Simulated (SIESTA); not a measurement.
Crystal: LaN.

```xyz
4
Lattice="4.4585 0.0000 0.0000 0.0000 4.4585 0.0000 0.0000 0.0000 3.7561" Properties=species:S:1:pos:R:3 pbc="T T T"
La    0.0000    2.2292    2.7739
La    2.2292    0.0000    0.9822
N     0.0000    0.0000    0.0000
N     2.2292    2.2292    0.0000
```

The cell comes from a database or a generator and needn't be the stable form of this composition.

Base run:

| Quantity | Value |
| --- | --- |
| Program | SIESTA 5.4.2 |
| Functional | PBEsol |
| Potentials or basis | PseudoDojo 0.4 standard (PBEsol files) |
| Basis | DZP (energy shift 0.003 Ry; two zetas on semicore shells) |
| Grid cutoff | 800 Ry |
| Energy shift | 0.003 Ry |
| k mesh | 6 × 6 × 7 |
| Occupations | fermi-dirac, width 0.05 eV |
| Spin | no spin polarisation |

Its results: band gap on the k mesh 1.08 eV, indirect (least direct gap 1.30 eV); pressure 3.7 GPa; largest force 0.572 eV/Å.

Q: The run is repeated on the same cell with these changes: functional from PBEsol to LDA; potentials or basis from PseudoDojo 0.4 standard (PBEsol files) to PseudoDojo 0.4 standard (PBE and LDA files). What comes out?

A: Band gap on the k mesh 1.04 eV, indirect (least direct gap 1.26 eV); pressure 1.4 GPa; largest force 0.492 eV/Å.

Caveats: spin-orbit coupling is left out, which moves the levels of the heavy elements; the basis of atomic orbitals isn't converged, which shifts pressures, moduli and gaps; the potentials were made for another functional, which shifts forces and pressure (some runs).

A k mesh can miss the band edges.

Wall time of the runs with 4 atoms in the input: LDA band structure, 2.5 min on one thread of Arm Neoverse V1; PBEsol band structure, 6.6 min on one thread of Intel Xeon at 2.5 GHz (Skylake/Cascade Lake). Launch command: `siesta < LaN.fdf > LaN.out 2>&1`. This isn't a like-for-like benchmark. The hosts were shared, so the times are rough.
